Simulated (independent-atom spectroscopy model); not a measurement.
Data sheet for CeP₂ from an independent-atom model

Density 5.137 g/cm³ (from a DFT-relaxed cell); formula mass 202 g/mol; mass fractions Ce 69.3 %, P 30.7 %.

**X-ray fluorescence.** Simulated primary fluorescence of a thick homogeneous sample (Sherman equation, xraylib cascade cross sections); no secondary enhancement or detector response. Only a fixed set of main lines is modelled (Kα, Kβ; from Sc Lℓ, Lη, Lα, Lβ1-4,6,15, Lγ1-3; from Gd Mα and Mβ, which are rough), and Siegbahn partners within 80 eV are merged at their weighted mean. Lines under 1 keV or 0.3 % are left out.

Conditions: 15 keV photons, incidence 45°, take-off 45° from the surface.

| energy (keV) | assignment | relative intensity | depth (μm) |
| --- | --- | --- | --- |
| 2.010 | P Kα1,2 | 2.0 | 0.71 |
| 4.289 | Ce Lℓ | 3.0 | 3.0 |
| 4.730 | Ce Lη | 1.5 | 3.7 |
| 4.838 | Ce Lα1,2 | 100.0 | 3.9 |
| 5.263 | Ce Lβ1 | 69.6 | 4.6 |
| 5.276 | Ce Lβ4 | 13.3 | 4.7 |
| 5.363 | Ce Lβ3 | 20.9 | 4.8 |
| 5.434 | Ce Lβ6 | 1.1 | 5.0 |
| 5.613 | Ce Lβ2,15 | 22.3 | 5.3 |
| 6.054 | Ce Lγ1 | 7.8 | 3.2 |
| 6.335 | Ce Lγ2,3 | 4.6 | 2.8 |

The depth is the 1/e sampling depth of each line in this geometry.

**Electron mean free paths.** Computed with TPP-2M (inelastic) and free-atom Dirac partial waves (elastic, transport); the effective attenuation length for overlayers is L = λ(1 − 0.738 ω) with albedo ω = λ/(λ + λ_tr). The TPP-2M gap parameter is set to 0, which shortens the paths if the solid is an insulator. Both formulas are extrapolated above 2 keV.

TPP-2M valence count per formula unit: 19; free-electron plasmon energy 20.0 eV.

```tsv
energy (eV)	inelastic λ (nm)	elastic (nm)	transport (nm)	albedo	attenuation length (nm)
100	0.503	0.269	0.940	0.349	0.374
144	0.576	0.331	1.20	0.324	0.438
506	1.22	0.649	3.23	0.274	0.971
700	1.54	0.775	4.56	0.252	1.25
1000	2.00	0.952	6.90	0.225	1.67
1200	2.30	1.06	8.66	0.210	1.95
3000	4.78	1.88	29.2	0.140	4.28
10000	13.0	4.27	174	0.070	12.4
```

**X-ray optical constants.** Computed refractive index n = 1 − δ + iβ (Henke tables, independent atoms, no near-edge structure). The attenuation length counts photoabsorption alone, and no critical angle is given where β exceeds 0.3 δ.

| hν (eV) | δ | β | attenuation length (μm) | critical angle (°) |
| --- | --- | --- | --- | --- |
| 54.1 | 6.077e-02 | 1.657e-02 | 0.110 | 20.0 |
| 183.3 | 1.298e-02 | 7.233e-03 | 0.0744 | – |
| 304 | 5.139e-03 | 2.653e-03 | 0.122 | – |
| 524.9 | 1.977e-03 | 6.637e-04 | 0.283 | – |
| 1253.6 | 4.685e-04 | 2.274e-04 | 0.346 | – |
| 1740 | 2.681e-04 | 7.971e-05 | 0.711 | 1.33 |
| 4420 | 4.483e-05 | 4.474e-06 | 4.99 | 0.543 |
| 12398.4 | 6.076e-06 | 3.673e-07 | 21.7 | 0.200 |
| 15600 | 3.829e-06 | 1.552e-07 | 40.8 | 0.159 |
| 22162.9 | 1.884e-06 | 4.107e-08 | 108 | 0.111 |

The total electron density is 1.35 per Å³.
